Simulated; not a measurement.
Density of states of MnPt$_{3}$ (Pm-3m, a = 3.873 Å, b = 3.873 Å, c = 3.873 Å, α = 90.00°, β = 90.00°, γ = 90.00°), in states per eV and primitive cell, averaged over bins of 0.5 eV. Computed with DFT PBEsol, scalar-relativistic, plane waves, PAW.

Settings: cutoff 420 eV, Γ-centred mesh 12×12×12 on the computed 4-atom cell, Gaussian smearing of 0.10 eV; collinear spin from starting moments 4.07 0.17 0.17 0.17 μB.

The cell is relaxed at this level. The states (both spins) are summed by tetrahedra on a 18×18×18 mesh at the self-consistent density. Energies are bin centres; the table starts no lower than −8 eV and ends at 6 eV, or lower where the solved bands end.

It is a metal at this level.

| E − E_F (eV) | total | Pt 5d up | Pt 5d down | Mn 3d up | Mn 3d down | Pt 6s up | Pt 6s down |
| --- | --- | --- | --- | --- | --- | --- | --- |
| -7.80 | 0.72 | 0.05 | 0.05 | 0.00 | 0.00 | 0.26 | 0.25 |
| -7.30 | 1.05 | 0.19 | 0.12 | 0.02 | 0.01 | 0.32 | 0.31 |
| -6.80 | 1.82 | 0.62 | 0.46 | 0.06 | 0.02 | 0.28 | 0.27 |
| -6.30 | 4.20 | 1.76 | 1.02 | 0.22 | 0.05 | 0.44 | 0.35 |
| -5.80 | 6.23 | 2.39 | 2.65 | 0.27 | 0.12 | 0.21 | 0.37 |
| -5.30 | 4.97 | 1.99 | 2.34 | 0.21 | 0.08 | 0.09 | 0.12 |
| -4.80 | 4.09 | 1.71 | 1.85 | 0.21 | 0.06 | 0.06 | 0.07 |
| -4.30 | 5.29 | 2.44 | 2.08 | 0.39 | 0.07 | 0.09 | 0.07 |
| -3.80 | 5.95 | 2.17 | 2.80 | 0.38 | 0.11 | 0.15 | 0.14 |
| -3.30 | 5.94 | 2.72 | 1.58 | 1.13 | 0.06 | 0.13 | 0.12 |
| -2.80 | 5.83 | 1.71 | 2.42 | 1.07 | 0.19 | 0.09 | 0.14 |
| -2.30 | 5.98 | 1.76 | 2.53 | 1.03 | 0.25 | 0.07 | 0.13 |
| -1.80 | 6.53 | 1.80 | 2.85 | 1.31 | 0.22 | 0.06 | 0.09 |
| -1.30 | 4.43 | 1.57 | 1.41 | 1.00 | 0.13 | 0.05 | 0.06 |
| -0.80 | 4.89 | 1.88 | 1.21 | 0.93 | 0.31 | 0.05 | 0.10 |
| -0.30 | 4.64 | 2.30 | 0.75 | 1.21 | 0.12 | 0.07 | 0.04 |
| 0.20 | 2.60 | 1.20 | 0.93 | 0.16 | 0.06 | 0.11 | 0.02 |
| 0.70 | 1.00 | 0.36 | 0.21 | 0.11 | 0.03 | 0.12 | 0.01 |
| 1.20 | 3.58 | 0.19 | 0.54 | 0.09 | 2.17 | 0.12 | 0.08 |
| 1.70 | 4.67 | 0.09 | 0.93 | 0.03 | 3.02 | 0.07 | 0.22 |
| 2.20 | 2.61 | 0.19 | 0.45 | 0.02 | 1.24 | 0.18 | 0.22 |
| 2.70 | 1.26 | 0.15 | 0.11 | 0.02 | 0.41 | 0.19 | 0.07 |
| 3.20 | 1.02 | 0.10 | 0.06 | 0.02 | 0.24 | 0.16 | 0.06 |
| 3.70 | 1.35 | 0.07 | 0.10 | 0.01 | 0.33 | 0.14 | 0.16 |
| 4.20 | 1.06 | 0.05 | 0.06 | 0.01 | 0.15 | 0.12 | 0.14 |
| 4.70 | 0.92 | 0.04 | 0.05 | 0.01 | 0.09 | 0.10 | 0.12 |
| 5.20 | 0.81 | 0.03 | 0.03 | 0.01 | 0.06 | 0.10 | 0.11 |
| 5.70 | 1.07 | 0.06 | 0.02 | 0.01 | 0.04 | 0.32 | 0.10 |

The columns after the total are the main Löwdin projections on the occupied valence shells of the potentials; 2 others are left out. The rest of the total lies in those, in shells that are empty in the free atom, which aren't projected, and between the atoms.

Spin-orbit coupling is left out, which matters for the bands of heavy elements. Only parallel moments were tried here.

Only this magnetic start was tried.

Cost: 1 run of about 1.3 core-minutes, on Oxide Virtual Turin-like Processor (Zen 5) (shared hosts).